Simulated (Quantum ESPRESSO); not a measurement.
A calculation with Quantum ESPRESSO 7.5 of MnAu (native input, structure typed inline):

pw.in

```
&CONTROL
  calculation = 'scf'
  prefix = 'pwscf'
  outdir = './tmp'
  pseudo_dir = './pseudo'
  tprnfor = .true.
  tstress = .true.
  disk_io = 'low'
/
&SYSTEM
  ibrav = 0
  celldm(1) = 8
  nat = 2
  ntyp = 2
  ecutwfc = 45
  ecutrho = 360
  nbnd = 23
  occupations = 'smearing'
  smearing = 'fd'
  degauss = 0.00367493
  nspin = 2
  starting_magnetization(1) = 0
  starting_magnetization(2) = 0.2667
/
&ELECTRONS
  conv_thr = 4d-10
  electron_maxstep = 120
  mixing_beta = 0.3
/
ATOMIC_SPECIES
Au   196.9666 au_pbesol_v1.uspp.F.UPF
Mn    54.9380 mn_pbesol_v1.5.uspp.F.UPF
CELL_PARAMETERS alat
  0.7532271170934   0.0000000000000   0.0000000000000
  0.0000000000000   0.7532271170934   0.0000000000000
  0.0000000000000   0.0000000000000   0.7818418225040
ATOMIC_POSITIONS crystal
Au     0.0000000000    0.0000000000    0.0000000000
Mn     0.5000000000    0.5000000000    0.5000000000
K_POINTS automatic
8 8 8 0 0 0
```

pp_density.in

```
&INPUTPP
  prefix = 'pwscf'
  outdir = './tmp'
  filplot = 'density.dat'
  plot_num = 0
/
&PLOT
  nfile = 1
  filepp(1) = 'density.dat'
  iflag = 3
  output_format = 6
  fileout = 'density.cube'
/
```

File pp_potential.in:

```
&INPUTPP
  prefix = 'pwscf'
  outdir = './tmp'
  filplot = 'potential.dat'
  plot_num = 11
/
&PLOT
  nfile = 1
  filepp(1) = 'potential.dat'
  iflag = 3
  output_format = 6
  fileout = 'potential.cube'
/
```

File pp_spin.in:

```
&INPUTPP
  prefix = 'pwscf'
  outdir = './tmp'
  filplot = 'spin.dat'
  plot_num = 6
/
&PLOT
  nfile = 1
  filepp(1) = 'spin.dat'
  iflag = 3
  output_format = 6
  fileout = 'spin.cube'
/
```

Potentials or basis: GBRV 1.5 PBEsol.

Launch:

```console
$ OMP_NUM_THREADS=1 mpirun -n 2 pw.x -nk 2 -in pw.in > pw.out
$ OMP_NUM_THREADS=1 mpirun -n 1 pp.x -in pp_density.in > pp_density.out
$ OMP_NUM_THREADS=1 mpirun -n 1 pp.x -in pp_potential.in > pp_potential.out
$ OMP_NUM_THREADS=1 mpirun -n 1 pp.x -in pp_spin.in > pp_spin.out
```

The cell comes from a database or a generator and needn't be the stable form of this composition.

Task: Write the same calculation in another form: ASE script, structure from a POSCAR.

Result: As run:

The input run.py:

```python
import numpy as np
from ase.calculators.espresso import Espresso, EspressoProfile
from ase.io import read

atoms = read('POSCAR')
atoms.set_initial_magnetic_moments([0.0, 4.0])

input_data = {
    'control': {'calculation': 'scf', 'prefix': 'pwscf', 'outdir': './tmp', 'tprnfor': True, 'tstress': True, 'disk_io': 'nowf'},
    'system': {'ecutwfc': 45.0, 'ecutrho': 360.0, 'nbnd': 23, 'occupations': 'smearing', 'smearing': 'fd', 'degauss': 0.00367493, 'nspin': 2},
    'electrons': {'conv_thr': 4e-10, 'electron_maxstep': 120, 'mixing_beta': 0.3},
}
pseudopotentials = {'Mn': 'mn_pbesol_v1.5.uspp.F.UPF', 'Au': 'au_pbesol_v1.uspp.F.UPF'}
profile = EspressoProfile(command='mpirun -n 2 pw.x -nk 2', pseudo_dir='pseudo')
dft = Espresso(profile=profile, input_data=input_data, pseudopotentials=pseudopotentials, kpts=(8, 8, 8), koffset=(0, 0, 0))
atoms.calc = dft

print(f'energy {atoms.get_potential_energy():.8f} eV')
print('forces (eV/A)')
print(np.round(atoms.get_forces(), 6))
print('stress (eV/A^3, Voigt)')
print(np.round(atoms.get_stress(), 8))
print(f'Fermi level {dft.get_fermi_level():.4f} eV')
```

The input POSCAR:

```
MnAu
1.0
    3.1887250000      0.0000000000      0.0000000000
    0.0000000000      3.1887250000      0.0000000000
    0.0000000000      0.0000000000      3.3098630000
Au Mn
1 1
Direct
    0.0000000000      0.0000000000      0.0000000000
    0.5000000000      0.5000000000      0.5000000000
```

Potentials or basis: GBRV 1.5 PBEsol.

The run is started by

```bash
$ OMP_NUM_THREADS=1 python run.py
```

Both were run:

|  | native input, structure typed inline | ASE script, structure from a POSCAR |
| --- | --- | --- |
| Pressure | -7.9 GPa | -7.9 GPa |
| Band gap on the k mesh | none (metal or under the smearing width) | none (metal or under the smearing width) |
| Net moment | 4.14 μB per cell | 4.14 μB per cell |
| Absolute moment | 4.28 μB per cell | 4.28 μB per cell |
| Site moments | Au +0.08; Mn +3.96 μB | Au +0.08; Mn +3.96 μB |
| Valence electrons inside the program's atomic spheres | Au 9.15; Mn 13.60 | Au 9.15; Mn 13.60 |

Keys that steer only the numerical path or the files written may differ.

Timing: of two timed runs behind this (PBEsol single point; inputs of 2 atoms), the shorter took 37 s of wall time and the longer 41 s, on 2 MPI ranks of Arm Neoverse V2. The hosts were shared, so the times are rough.
